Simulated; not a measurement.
YbN: from pressures at one cell to lattice constants

```
CELL_PARAMETERS angstrom
0.00000 2.39260 2.39260
2.39260 0.00000 2.39260
2.39260 2.39260 0.00000
ATOMIC_POSITIONS crystal
Yb 0.00000 0.00000 0.00000
N 0.50000 0.50000 0.50000
```

The cell is COD entry 9008771, as deposited and not checked against the literature; nothing was relaxed.

Where the f shell is localised, expect the real compound to differ from this run without U.

Spin–orbit coupling is left out, though it moves levels of the heavy atoms by tenths of an eV or more.

All-electron LAPW, scalar-relativistic.

Sampling and basis: a Γ-centred 12×12×12 k mesh, Fermi–Dirac smearing of 0.05 eV, basis error target 0.25 meV/atom, no spin polarisation.

With PBE, a Birch–Murnaghan fit over five volumes gives V0 = 13.82 Å³/atom, B0 = 141.9 GPa and B0′ = 4.32. At the listed cell (13.70 Å³/atom) the functionals give these pressures:

```tsv
functional	P (GPa)
PBE	1.31
LDA	-10.12
PBEsol	-5.28
r²SCAN	-1.67
```

(1) Taking the stiffness at this cell, B = B0 + B0′P = 147.5 GPa, to hold for all functionals, estimate each one's zero-pressure volume for this shape.

(2) A second r²SCAN run at V/V(cell) = 0.96 gives 5.06 GPa. Use both r²SCAN points to improve its estimate.

Results:

(1) Murnaghan's form from the cell, V0 = V (1 − B0′P/B)^(−1/B0′), gives LDA 12.90, PBEsol 13.25, r²SCAN 13.55 Å³/atom, against 13.82 for PBE; in length, LDA -2.3 %, PBEsol -1.4 %, r²SCAN -0.7 % from PBE. Each functional's own stiffness differs, by 20 to 30 % at times, and the shifts of volume are uncertain by as much.

(2) The mean modulus over that step is −ΔP/Δln V = 165 GPa. A Murnaghan curve with the same B0′ through both points has B0 = 158 GPa and V0 = 13.55 Å³/atom, which confirms the first estimate of 13.55.

Timing: 9 timed runs behind this (inputs of 2 atoms) took 27 to 45 s of wall time each (median 34 s), on one thread (processor not recorded). The program was a development build.
